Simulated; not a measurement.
Runs of the program on SiC (Moissanite). It takes space group P6_3mc (No. 186, hexagonal). The conventional cell has a = 3.076 Å, b = 3.076 Å, c = 5.048 Å, α = 90.00°, β = 90.00°, γ = 120.00°. Si (site symmetry 3m) is surrounded by 4 C at 1.87 to 1.94 Å. Around C (site symmetry 3m) lie 4 Si at 1.87 to 1.94 Å.

| task | level | cutoff (eV) | basis error allowed | V0 of scaled cells (Å³/atom) | B0 (GPa) |
| --- | --- | --- | --- | --- | --- |
| equation of state | LDA | - | 0.002 eV/atom | 10.16 | 230 |
| equation of state | PBEsol | - | 0.002 eV/atom | 10.35 | (a) |
| equation of state | r2SCAN | - | 0.002 eV/atom | 10.35 | 226 |
| equation of state | PBE | - | 0.001 eV/atom | 10.52 | (b) |

Alike in all rows: potentials or basis all-electron LAPW, scalar-relativistic; no spin polarisation; cell as given; k mesh 10 × 10 × 5; smearing fermi-dirac 0.05 eV.

Question: Estimate the missing entries.

Answer: (a) 222; (b) 213.

Caveats: the cell was scaled at fixed shape and fractional positions, which overstates the stiffness of a crystal with free parameters, most of all of layers and chains.

Not every run made on this cell is shown here.

Time and hardware: 4 timed runs behind this (inputs of 4 atoms) took 22 to 47 s of wall time each, on 2 threads of AMD EPYC 9R45 (Zen 5) or Intel Xeon 6975P-C (Granite Rapids). The hosts were shared with other jobs. The program was a development build.
